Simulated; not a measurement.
# Relaxation of ZrGe2

The start is ZrGe2, a crystal from a database, its volume scaled a little. Where does it settle when we relax cell and atoms at 5 GPa, and what is it like there?

All numbers below are computed with an electronic-structure code (DFT, PBE, no spin polarisation, plane waves, PAW).

### Step 1. The cell

It takes space group Cmcm (No. 63, orthorhombic). Conventional cell: a = 3.844 Å, b = 15.192 Å, c = 3.815 Å, α = 90.00°, β = 90.00°, γ = 90.00°. Ge (site symmetry m2m) has 4 Ge at 2.71 Å and 4 Zr at 2.90 to 2.91 Å as nearest neighbours. Zr (site symmetry m2m) has 10 Ge at 2.80 to 3.16 Å as nearest neighbours. Ge (site symmetry m2m) is surrounded by 2 Ge at 2.62 Å and 4 Zr at 2.80 Å.

Coordinates:

```cif
data_structure
_symmetry_space_group_name_H-M 'P 1'
_symmetry_Int_Tables_number 1
_cell_length_a 3.8443
_cell_length_b 7.8356
_cell_length_c 3.8152
_cell_angle_alpha 90.000
_cell_angle_beta 90.000
_cell_angle_gamma 75.800
_cell_volume 111.41
loop_
_atom_site_label
_atom_site_type_symbol
_atom_site_fract_x
_atom_site_fract_y
_atom_site_fract_z
_atom_site_occupancy
Ge1 Ge 0.75000 0.50000 0.75000 1
Ge2 Ge 0.25000 0.50000 0.25000 1
Zr1 Zr 0.10600 0.78800 0.75000 1
Zr2 Zr 0.89400 0.21200 0.25000 1
Ge3 Ge 0.44100 0.11800 0.75000 1
Ge4 Ge 0.55900 0.88200 0.25000 1
```

The first density is read from a saved solution for the starting cell.

### Step 2. Relaxing

input.yaml reads:

```yaml
crystal:
  lattice:
    - [3.84432, 0.0, 0.0]
    - [1.92216, -7.596217, 0.0]
    - [0.0, 0.0, -3.815203]
  atoms:
    - { symbol: Ge, position: [0.75, 0.5, 0.75] }
    - { symbol: Ge, position: [0.25, 0.5, 0.25] }
    - { symbol: Zr, position: [0.106, 0.788, 0.75] }
    - { symbol: Zr, position: [0.894, 0.212, 0.25] }
    - { symbol: Ge, position: [0.441, 0.118, 0.75] }
    - { symbol: Ge, position: [0.559, 0.882, 0.25] }
  symmetry: { tolerance: 0.0003 }
kpoints:
  mp_grid: { grid: [6, 6, 5], shift: [0, 0, 0] }
magnetization:
  spin_polarized: false
scf:
  occupations: { method: fermi_dirac }
  lower_state_search: "off"
hamiltonian:
  pseudopotentials: { kind: paw }
  xc: pbe
basis:
  ecutwfc: 420
  fft_grid_basis: typed
relax:
  max_steps: 80
  cell: { p_target: 5.0 }
output:
  forces: true
  stress: true
  eigenvalues: true
  bader: true
  populations: true
  elf: true
  write_potential: true
  volumetric_format: npy
  dos:
    e_range: [-12, 8]
    de: 0.05
    projected: { site_lists: { Ge: [Ge], Zr: [Zr] } }
  write_density: true
checkpoint:
  read: saved_state
```

Launch:

```
> dft run input.yaml --threads 2 --pin off --max-ram 3584MiB --backend cpu --events-out ev --progress --plain --runs-dir out
```

What it wrote:

```text
Warning: checkpoint.read: basis.xc_grid differs: saved 1, current 2 (points along each axis for each point of the dense box; where the key is left out runs that use forces, runs that use the stress, dielectric runs by a finite field, finite-displacement phonons, runs of phonons.displacement_patterns under a GGA or a meta-GGA, phonons by method: dfpt, dielectric runs by the response, runs on support functions, runs on PAW files under a meta-GGA or a hybrid on one, runs at kind: all_electron or under a hybrid on a GGA, runs under a text's formulas of a gradient, and runs on PAW files that evaluate rPW86 or Becke's exchange or LYP's correlation can take a finer level, which can go by the root key accuracy; a number is taken as typed: the saved number, typed, holds this deck to the state's level, where the deck is accepted there); the SCF iterates at this deck's level from the saved density; a trajectory continued from that state goes on on another energy surface; basis.xc_grid: 1, typed and accepted, keeps it on the saved one
Warning: RAYON_NUM_THREADS=2 ignored (pool sized by the plan → 2); use --threads N
Engine: dft, aarch64-unknown-linux-gnu
Pseudopotentials: kind: paw
Pseudopotential: Ge, paw, valence charge 14, recommended cutoff 420 eV (normal), Ge.paw
Pseudopotential: Zr, paw, valence charge 12, recommended cutoff 420 eV (normal), Zr.paw
Functional definition: PBE
  parameter kappa = 0.804
  parameter beta = 0.06672455060314922
  exchange = pbe_x(kappa = kappa, mu = beta*pi^2/3)
  correlation = pbe_c(beta = beta)
Crystal: 6 atoms, lattice volume = 111.413 Å³
Basis set: ecut = 420 eV, 2179 PW (Γ), exchange–correlation on 54×108×54 points (8 copies of the dense FFT grid, shifted against one another)
Bands: 48, of which v1, the nominal top of the filled ones, is band 40 counted from 1 (39 counted from 0)
Symmetry: 8 space group operations
Space group: Cmcm (ITA 63), of the structure as read, at distance tolerance 1.4e-3 Å
k-points: 39 of 180
Non-local potential: Ge, projectors of the file, l = 0: 2, l = 1: 2, l = 2: 3, l = 3: 1
Non-local potential: Zr, projectors of the file, l = 0: 3, l = 1: 2, l = 2: 2, l = 3: 2
PAW form: soft (Blöchl's): semilocal exchange-correlation on the pseudo side does not see the compensation charge
PAW one-centre angular grid: Ge, 590 points (default); XC on 64 Gauss nodes
PAW one-centre angular grid: Zr, 590 points (default); XC on 64 Gauss nodes
Initial density: read from a saved state, or passed on in memory by an earlier SCF of this step, an earlier step, the calling program or the single point that the run made first
Initial wavefunctions: pseudopotential atomic-orbital guess
Functional: x = pbe(κ = 0.804, μ = 0.2195149727645171), c = pbe(β = 0.06672455060314922)
iter 1 solved again at ethr=1.06e-6 eV; its pass at ethr=3.10e-3 eV (dr2=8.50e-4 eV) is discarded
SCF iter   1: F=—  HF=-25551.308606 eV  |F-HF|=—  |Δ(HF+E_count)|=         —  Δρ=9.89e-4  dr2=8.51e-4  ethr=1.06e-6  ⟨swp⟩=2.2  Hψ=10231  notcnv=0
preconditioner: auto → Kerker (q_TF=auto, 2.582 Å⁻¹)  [metal: Δε(μ)=0.112 eV  Ē_g=20.857 eV  σ=0.100 eV  W_gap=0.27  n_scr=32 (ndim 8)  ℏωp=30.7 eV  f_vac=0.000  D(μ)=1.20/eV (n_scr^D=2)]
SCF iter   2: F=—  HF=-25551.308912 eV  |F-HF|=—  |Δ(HF+E_count)|=   3.06e-4  Δρ=5.83e-4  dr2=3.48e-4  ethr=1.06e-6  ⟨swp⟩=1.1  Hψ=1875  notcnv=0
SCF iter   3: F=—  HF=-25551.309003 eV  |F-HF|=—  |Δ(HF+E_count)|=   9.09e-5  Δρ=8.76e-5  dr2=1.25e-5  ethr=4.35e-7  ⟨swp⟩=2.0  Hψ=2332  notcnv=0
SCF iter   4: F=—  HF=-25551.309028 eV  |F-HF|=—  |Δ(HF+E_count)|=   2.55e-5  Δρ=4.63e-5  dr2=3.31e-6  ethr=1.56e-8  ⟨swp⟩=2.0  Hψ=3121  notcnv=0
SCF iter   5: F=—  HF=-25551.309028 eV  |F-HF|=—  |Δ(HF+E_count)|=   3.91e-7  Δρ=1.95e-5  dr2=6.24e-7  ethr=4.13e-9  ⟨swp⟩=2.0  Hψ=3115  notcnv=0
SCF iter   6: F=-25551.309028 eV  HF=-25551.309028 eV  |F-HF|=1.55e-8  |Δ(HF+E_count)|=   7.25e-8  Δρ=4.39e-6  dr2=3.51e-8  ethr=1.25e-10  ⟨swp⟩=6.2  Hψ=11082  notcnv=0
SCF 1 converged in 6 iterations: F = -25551.309028 eV  dr2 = 3.51e-8
relax step   1: F+E_penalty+E_count = -25551.30902798 eV  Δ(F+E_penalty+E_count) = +0.000e0 eV  max|allowed force component| = 2.371e-1 eV/Å  Δτ_max = 0.0000 Å  P = -0.399 GPa  Ω = 111.413 Å³  (6 SCF iters, dr2 threshold 1.00e-7 eV, accepted)
Crystal: 6 atoms, lattice volume = 100.574 Å³
Basis set: ecut = 420 eV, 1963 PW (Γ), exchange–correlation on 54×108×54 points (8 copies of the dense FFT grid, shifted against one another)
Initial density: handed on by an earlier stage of this run
Initial wavefunctions: those handed on with the density
iter 1 solved again at ethr=1.46e-3 eV; its pass at ethr=3.10e-3 eV (dr2=1.17e0 eV) is discarded
SCF iter   1: F=—  HF=-25551.094490 eV  |F-HF|=—  |Δ(HF+E_count)|=         —  Δρ=1.33e-2  dr2=1.17e0  ethr=1.46e-3  ⟨swp⟩=1.0  Hψ=8353  notcnv=0
preconditioner: auto → Kerker (q_TF=auto, 2.626 Å⁻¹)  [metal: Δε(μ)=0.025 eV  Ē_g=21.012 eV  σ=0.100 eV  W_gap=0.06  n_scr=32 (ndim 8)  ℏωp=32.3 eV  f_vac=0.000  D(μ)=1.56/eV (n_scr^D=2)]
SCF iter   2: F=—  HF=-25550.979909 eV  |F-HF|=—  |Δ(HF+E_count)|=   1.15e-1  Δρ=7.25e-3  dr2=4.33e-1  ethr=1.46e-3  ⟨swp⟩=2.0  Hψ=2133  notcnv=0
SCF iter   3: F=—  HF=-25550.918432 eV  |F-HF|=—  |Δ(HF+E_count)|=   6.15e-2  Δρ=2.60e-3  dr2=3.72e-2  ethr=5.41e-4  ⟨swp⟩=2.1  Hψ=2431  notcnv=0
SCF iter   4: F=—  HF=-25550.911284 eV  |F-HF|=—  |Δ(HF+E_count)|=   7.15e-3  Δρ=1.19e-3  dr2=4.22e-3  ethr=4.65e-5  ⟨swp⟩=2.0  Hψ=3120  notcnv=0
SCF iter   5: F=—  HF=-25550.910176 eV  |F-HF|=—  |Δ(HF+E_count)|=   1.11e-3  Δρ=4.61e-4  dr2=2.28e-4  ethr=5.27e-6  ⟨swp⟩=2.0  Hψ=3047  notcnv=0
SCF iter   6: F=—  HF=-25550.910150 eV  |F-HF|=—  |Δ(HF+E_count)|=   2.60e-5  Δρ=8.53e-5  dr2=9.60e-6  ethr=2.85e-7  ⟨swp⟩=3.0  Hψ=3672  notcnv=0
SCF iter   7: F=—  HF=-25550.910150 eV  |F-HF|=—  |Δ(HF+E_count)|=   9.70e-8  Δρ=3.12e-5  dr2=9.61e-7  ethr=1.20e-8  ⟨swp⟩=2.0  Hψ=3121  notcnv=0
SCF iter   8: F=-25550.910149 eV  HF=-25550.910149 eV  |F-HF|=4.08e-7  |Δ(HF+E_count)|=   3.25e-7  Δρ=1.45e-5  dr2=1.61e-7  ethr=7.50e-10  ⟨swp⟩=9.9  Hψ=14733  notcnv=0
SCF 2 converged in 8 iterations: F = -25550.910149 eV  dr2 = 1.61e-7
relax step   2: F+E_penalty+E_count = -25550.91014889 eV  Δ(F+E_penalty+E_count) = +3.989e-1 eV  max|allowed force component| = 6.049e-1 eV/Å  Δτ_max = 0.0830 Å  P = +12.822 GPa  Ω = 100.574 Å³  energy of the carried Pulay correction = +2.295e-3 eV  (8 SCF iters, dr2 threshold 6.00e-7 eV, rejected (line search))
Crystal: 6 atoms, lattice volume = 106.772 Å³
Basis set: ecut = 420 eV, 2075 PW (Γ), exchange–correlation on 54×108×54 points (8 copies of the dense FFT grid, shifted against one another)
iter 1 solved again at ethr=6.38e-4 eV; its pass at ethr=3.10e-3 eV (dr2=5.10e-1 eV) is discarded
SCF iter   1: F=—  HF=-25551.347550 eV  |F-HF|=—  |Δ(HF+E_count)|=         —  Δρ=8.16e-3  dr2=5.10e-1  ethr=6.38e-4  ⟨swp⟩=1.0  Hψ=8847  notcnv=0
preconditioner: auto → Kerker (q_TF=auto, 2.600 Å⁻¹)  [metal: Δε(μ)=0.024 eV  Ē_g=21.147 eV  σ=0.100 eV  W_gap=0.06  n_scr=32 (ndim 8)  ℏωp=31.3 eV  f_vac=0.000  D(μ)=1.20/eV (n_scr^D=2)]
SCF iter   2: F=—  HF=-25551.299433 eV  |F-HF|=—  |Δ(HF+E_count)|=   4.81e-2  Δρ=4.80e-3  dr2=2.20e-1  ethr=6.38e-4  ⟨swp⟩=1.6  Hψ=1925  notcnv=0
SCF iter   3: F=—  HF=-25551.266693 eV  |F-HF|=—  |Δ(HF+E_count)|=   3.27e-2  Δρ=1.91e-3  dr2=1.77e-2  ethr=2.75e-4  ⟨swp⟩=2.0  Hψ=2454  notcnv=0
SCF iter   4: F=—  HF=-25551.262800 eV  |F-HF|=—  |Δ(HF+E_count)|=   3.89e-3  Δρ=8.97e-4  dr2=2.32e-3  ethr=2.21e-5  ⟨swp⟩=2.0  Hψ=3188  notcnv=0
SCF iter   5: F=—  HF=-25551.262171 eV  |F-HF|=—  |Δ(HF+E_count)|=   6.29e-4  Δρ=3.40e-4  dr2=1.43e-4  ethr=2.89e-6  ⟨swp⟩=2.0  Hψ=3030  notcnv=0
SCF iter   6: F=—  HF=-25551.262164 eV  |F-HF|=—  |Δ(HF+E_count)|=   6.89e-6  Δρ=7.23e-5  dr2=6.56e-6  ethr=1.79e-7  ⟨swp⟩=2.2  Hψ=2536  notcnv=0
SCF iter   7: F=—  HF=-25551.262171 eV  |F-HF|=—  |Δ(HF+E_count)|=   7.19e-6  Δρ=2.07e-5  dr2=5.15e-7  ethr=8.20e-9  ⟨swp⟩=2.0  Hψ=3122  notcnv=0
SCF iter   8: F=—  HF=-25551.262171 eV  |F-HF|=—  |Δ(HF+E_count)|=   6.36e-8  Δρ=1.37e-5  dr2=1.80e-7  ethr=6.44e-10  ⟨swp⟩=2.0  Hψ=3127  notcnv=0
SCF iter   9: F=—  HF=-25551.262171 eV  |F-HF|=—  |Δ(HF+E_count)|=   2.10e-7  Δρ=3.85e-6  dr2=1.81e-8  ethr=2.24e-10  ⟨swp⟩=2.0  Hψ=3123  notcnv=0
SCF iter  10: F=—  HF=-25551.262171 eV  |F-HF|=—  |Δ(HF+E_count)|=   3.81e-9  Δρ=7.14e-7  dr2=7.02e-10  ethr=2.26e-11  ⟨swp⟩=2.0  Hψ=2336  notcnv=0
SCF iter  11: F=-25551.262171 eV  HF=-25551.262171 eV  |F-HF|=1.46e-11  |Δ(HF+E_count)|=  5.09e-11  Δρ=1.60e-7  dr2=3.71e-11  ethr=1.00e-12  ⟨swp⟩=4.1  Hψ=9190  notcnv=0
SCF 3 converged in 11 iterations: F = -25551.262171 eV  dr2 = 3.71e-11
relax step   3: F+E_penalty+E_count = -25551.26217093 eV  Δ(F+E_penalty+E_count) = +4.686e-2 eV  max|allowed force component| = 4.447e-2 eV/Å  Δτ_max = 0.0265 Å  P = +4.447 GPa  Ω = 106.772 Å³  energy of the carried Pulay correction = +9.547e-4 eV  (11 SCF iters, accepted)
Crystal: 6 atoms, lattice volume = 106.311 Å³
Basis set: ecut = 420 eV, 2067 PW (Γ), exchange–correlation on 54×108×54 points (8 copies of the dense FFT grid, shifted against one another)
iter 1 solved again at ethr=3.13e-6 eV; its pass at ethr=3.10e-3 eV (dr2=2.50e-3 eV) is discarded
SCF iter   1: F=—  HF=-25551.248443 eV  |F-HF|=—  |Δ(HF+E_count)|=         —  Δρ=8.68e-4  dr2=2.62e-3  ethr=3.13e-6  ⟨swp⟩=2.0  Hψ=7900  notcnv=0
preconditioner: auto → Kerker (q_TF=auto, 2.602 Å⁻¹)  [metal: Δε(μ)=0.113 eV  Ē_g=21.017 eV  σ=0.100 eV  W_gap=0.27  n_scr=32 (ndim 8)  ℏωp=31.4 eV  f_vac=0.000  D(μ)=1.23/eV (n_scr^D=2)]
SCF iter   2: F=—  HF=-25551.248175 eV  |F-HF|=—  |Δ(HF+E_count)|=   2.68e-4  Δρ=5.07e-4  dr2=1.07e-3  ethr=3.13e-6  ⟨swp⟩=1.3  Hψ=1883  notcnv=0
SCF iter   3: F=—  HF=-25551.248000 eV  |F-HF|=—  |Δ(HF+E_count)|=   1.75e-4  Δρ=1.53e-4  dr2=9.57e-5  ethr=1.33e-6  ⟨swp⟩=2.0  Hψ=2121  notcnv=0
SCF iter   4: F=—  HF=-25551.247980 eV  |F-HF|=—  |Δ(HF+E_count)|=   1.93e-5  Δρ=7.32e-5  dr2=1.61e-5  ethr=1.20e-7  ⟨swp⟩=2.0  Hψ=3122  notcnv=0
SCF iter   5: F=—  HF=-25551.247977 eV  |F-HF|=—  |Δ(HF+E_count)|=   3.74e-6  Δρ=3.38e-5  dr2=1.23e-6  ethr=2.01e-8  ⟨swp⟩=2.0  Hψ=2993  notcnv=0
SCF iter   6: F=-25551.247976 eV  HF=-25551.247977 eV  |F-HF|=1.04e-7  |Δ(HF+E_count)|=   9.45e-8  Δρ=6.99e-6  dr2=1.17e-7  ethr=7.50e-10  ⟨swp⟩=9.2  Hψ=13141  notcnv=0
SCF 4 converged in 6 iterations: F = -25551.247976 eV  dr2 = 1.17e-7
relax step   4: F+E_penalty+E_count = -25551.24797640 eV  Δ(F+E_penalty+E_count) = +1.419e-2 eV  max|allowed force component| = 5.324e-2 eV/Å  Δτ_max = 0.0089 Å  P = +4.970 GPa  Ω = 106.311 Å³  energy of the carried Pulay correction = +1.052e-3 eV  (6 SCF iters, dr2 threshold 6.00e-7 eV, accepted)
Crystal: 6 atoms, lattice volume = 106.278 Å³
```

(Part 1 of 2 ends here.)

Run time: the run behind this (6 atoms in its input) took 74 s on 2 threads of Arm Neoverse V2. The host was shared, so the time is rough. The program was a development build.
